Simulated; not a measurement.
The calculation used DFT PBE, scalar-relativistic, plane waves, PAW. All cells share a 420 eV cutoff and Γ-centred k meshes spaced at most about 0.3 Å⁻¹ (about 0.25 or finer for metals, 2π included). Spin is collinear in cells that carry moments; the others ran without spin or lost their moments.

Temperature and zero-point effects are left out.

Question: Order these relaxed structures of CoSn₂ by energy, lowest first, with the energy over the lowest of them.
A. (no moments) Space group I4/mcm (No. 140), tetragonal, a = 6.375 Å, c = 5.491 Å. Co is surrounded by 2 Co at 2.75 Å and 8 Sn at 2.75 Å; around Sn lie 4 Co at 2.75 Å, 3 Sn at 2.99–3.14 Å and 8 Sn at 3.36–3.47 Å.
B. (parallel moments up to 1.9 μB) Space group P6/mmm (No. 191), hexagonal, a = 5.093 Å, c = 2.922 Å. Around Sn lie 5 Sn at 2.92–2.94 Å and 6 Co at 3.28 Å; around Co lie 2 Co at 2.92 Å and 12 Sn at 3.28 Å.
C. (no moments) Space group I4/mmm (No. 139), tetragonal, a = 6.177 Å, c = 6.454 Å. Co has 8 Sn at 2.66–2.79 Å and 1 Co at 2.77 Å; around Sn lie 4 Co at 2.66–2.79 Å, 2 Sn at 2.96 Å and 4 Sn at 3.21–3.23 Å.

Answer: A (0 meV/atom), C (206 meV/atom), B (710 meV/atom). Counting all near atoms (those within 1.25 times the shortest distance at each site; a plus sign parts nearer from farther groups): A has Co 10, Sn 11; C has Co 9, Sn 10; B has Co 2+12, Sn 5+6. Origin: A, reached from a cell as deposited in COD; B and C, invented.

A magnetic state wasn't ruled out in cells without spin, among them I4/mcm. The magnetic state reached may not be the lowest. Cells relaxed within their symmetry can be saddle points. Some types were kept out of the candidates beforehand, so the set may lack a known form.
